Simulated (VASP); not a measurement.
# TiOs: single point with r2SCAN

The system is TiOs.

```
CELL_PARAMETERS angstrom
3.08092 0.00000 0.00000
0.00000 3.08092 0.00000
0.00000 0.00000 3.08092
ATOMIC_POSITIONS crystal
Ti 0.50000 0.50000 0.50000
Os 0.00000 0.00000 0.00000
```

The cell isn't the ideal one: the same crystal in its conventional cell.

```
Program                : VASP 6.6.1
Task                   : single point
Functional             : r2SCAN
Potentials or basis    : VASP PAW PBE potentials, release 64 (Ti_sv, Os)
Cutoff                 : 520 eV
k mesh                 : 14 × 14 × 14
Occupations            : gaussian, width 0.1 eV
Spin                   : no spin polarisation
Dipole correction      : no
Further INCAR settings : ALGO = Normal; EDIFF = 1e-06; NBANDS = 17
```

The pressure is 0.8 GPa and the band gap on the k mesh is none (metal or under the smearing width).

Levels at points of the mesh, in eV from the Fermi level:
```tsv
k point	band 6	band 7	band 8	band 9	band 10	band 11	band 12	band 13	band 14	band 15
(0.00, 0.00, 0.00)	-5.41	-5.41	-1.40	-1.40	-1.40	2.13	2.13	3.82	3.82	3.82
(0.50, 0.00, 0.00)	-3.70	-3.54	-1.79	-1.79	-0.74	-0.18	0.74	0.74	2.09	2.20
(0.50, 0.50, 0.00)	-5.57	-3.33	-3.33	0.84	0.84	1.31	1.45	2.38	3.21	4.37
(0.50, 0.50, 0.50)	-3.94	-3.94	-1.62	-1.62	-1.62	1.57	1.57	3.29	3.29	7.16
```

It took 2 min on 1 thread of AMD EPYC 9R14 (Zen 4) (shared host), peak memory 0.17 GiB.

Caveat: the PAW data sets were made with another functional, which shifts forces and pressure a little. Spin-orbit coupling is left out, which matters for the levels of Os.
